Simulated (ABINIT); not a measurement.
AlAs:

```
As Al
1.0
     0.00000    2.83040    2.83040
     2.83040    0.00000    2.83040
     2.83040    2.83040    0.00000
As Al
1 1
Direct
  0.75000 0.75000 0.75000
  0.00000 0.00000 0.00000
```

Program: ABINIT 10.8.3 (patched build). Alike in all runs: task band structure; cell as given; k mesh 8 × 8 × 8; cutoff (eV) 544; smearing fermi-dirac 0.05 eV.

Q: Order these runs on this cell by their pressure, lowest first.
A. level AM05; potentials or basis JTH PAW PBE v2.0; spin off
B. level LDA; potentials or basis JTH PAW LDA v2.0; spin SOC, no magnetisation
C. level rPW86PBE; potentials or basis JTH PAW PBE v2.0; spin off

A: B (-1.3 GPa), A (0.9 GPa), C (4.6 GPa).

Caveats: the PAW data sets were made with another functional, which shifts forces and pressure a little (some runs).

Run times: 3 timed runs behind this (inputs of 2 atoms) took 57 s to 6.7 min of wall time each, on one thread of Arm Neoverse V1. The hosts were shared with other jobs.
